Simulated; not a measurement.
TlBi2, 3 atoms in the cell. The structure is hexagonal, space group P6/mmm (No. 191). Conventional cell: a = 5.709 Å, b = 5.709 Å, c = 3.394 Å, α = 90.00°, β = 90.00°, γ = 120.00°. Around Bi (site symmetry -6m2) lie 5 Bi at 3.30 to 3.39 Å and 6 Tl at 3.71 Å. Around Tl (site symmetry 6/mmm) lie 2 Tl at 3.39 Å and 12 Bi at 3.71 Å. The cell is a database's computed one.

| Item | Value |
| --- | --- |
| Program | unnamed code |
| Task | band structure |
| Functional | PBE |
| Potentials or basis | built-in PAW |
| Cutoff | 420 eV (not typed: the program's choice for these potentials) |
| k mesh | 5 × 5 × 6 |
| Occupations | fermi-dirac, width 0.05 eV |
| Spin | spin-orbit coupling, no magnetisation |
| Path | [["G", "M", "K", "G", "A", "L", "H", "A"], ["L", "M"], ["K", "H"]] |
| Points for each segment of the path | 14 |

Potentials or basis: built-in PAW.

Run with:

```sh
$ dft run input.yaml --threads 2 --pin off --max-ram 5632MiB --backend cpu --events-out ev --progress --plain --runs-dir out
```

Hardware: 2 threads of Intel(R) Xeon(R) Platinum 8488C (Sapphire Rapids) (shared host).

Question: How long does it take, and how much memory?

Answer: Run time: 49 s on 2 threads of Intel(R) Xeon(R) Platinum 8488C (Sapphire Rapids), with other jobs on the host, peak memory 0.93 GiB. Counts: scf iterations 8, plane waves 1883, k points 20, bands 50.
